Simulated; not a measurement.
Wanted: the native input for a run.

| Quantity | Value |
| --- | --- |
| Task | relaxation of cell and atoms |
| Functional | PBEsol |
| Potentials or basis | built-in PAW |
| Cutoff | 420 eV (not typed: the program's choice for these potentials) |
| k mesh | 5 × 8 × 5 |
| Occupations | fermi-dirac, width 0.05 eV |
| Spin | no spin polarisation |
| Hubbard terms | Ag d U = 8 eV |
| Hubbard projectors | ortho-atomic (the default) |
| Double counting | fll (the default) |

AgO:

```xyz
8
Lattice="5.8517 0.0000 0.0000 0.0000 3.4674 0.0000 -1.6639 0.0000 5.2253" Properties=species:S:1:pos:R:3 pbc="T T T"
Ag    2.9259    1.7337    0.0000
Ag    2.0939    0.0000    2.6126
Ag   -0.8319    1.7337    2.6126
Ag    0.0000    0.0000    0.0000
O     0.5298    0.5305    3.7554
O     2.8260    2.2642    4.0825
O     3.6580    2.9369    1.4699
O     1.3618    1.2032    1.1428
```

These files were run (other wordings do the same):

input.yaml

```yaml
crystal:
  lattice:
    - [5.8517, 0.0, 0.0]
    - [0.0, 3.4674, 0.0]
    - [-1.6638825077, 0.0, 5.2252806088]
  atoms:
    - { symbol: Ag, position: [0.5, 0.5, 0.0] }
    - { symbol: Ag, position: [0.5, 0.0, 0.5] }
    - { symbol: Ag, position: [0.0, 0.5, 0.5] }
    - { symbol: Ag, position: [0.0, 0.0, 0.0] }
    - { symbol: O, position: [0.2949, 0.153, 0.7187] }
    - { symbol: O, position: [0.7051, 0.653, 0.7813] }
    - { symbol: O, position: [0.7051, 0.847, 0.2813] }
    - { symbol: O, position: [0.2949, 0.347, 0.2187] }
hamiltonian:
  xc: pbesol
  pseudopotentials: { kind: paw }
  hubbard: { sites: [{ species: Ag, l: d, u_eff: 8.0 }] }
kpoints:
  mp_grid: { grid: [5, 8, 5] }
scf:
  occupations: { method: fermi_dirac, width: 0.05 }
output:
  forces: true
  stress: true
  eigenvalues: true
relax:
  f_tol: 0.01
  max_steps: 40
  cell: { stress_tol: 0.05 }
```

Potentials or basis: built-in PAW.

Run with:

```console
$ dft run input.yaml --threads 4 --pin off --max-ram 11264MiB --backend cpu --events-out ev --progress --plain --runs-dir out
```

Results of the run:

* Relaxed volume: 13.54 Å³/atom
* Relaxed cell: a = 5.780 Å, b = 3.557 Å, c = 5.477 Å, α = 90.00°, β = 105.79°, γ = 90.00°
* Space group after relaxing (to 0.05 Å): P2_1/c (No. 14)
* Energy gained by relaxing: 15.4 meV/atom
* Ionic steps: 9
* Pressure after relaxing: 0.0 GPa
* Largest force after relaxing: 0.006 eV/Å
* Band gap on the k mesh: 0.29 eV, indirect (least direct gap 0.69 eV)

Caveat: odd divisions of the mesh miss points on the zone boundary, where band edges often lie, so the gap on the mesh can be too wide; the plane-wave basis is chosen anew once the cell has moved, so the energies of steps on either side of that aren't comparable; the pressure holds a Pulay correction of +0.5 GPa for the finite cutoff; the PAW data sets come from PBE, with cores solved anew for the run's functional, which leaves a small shift of forces and pressure.

Run time: 66 s on 4 threads of Arm Neoverse V1, with other jobs on the host, peak memory 0.83 GiB.
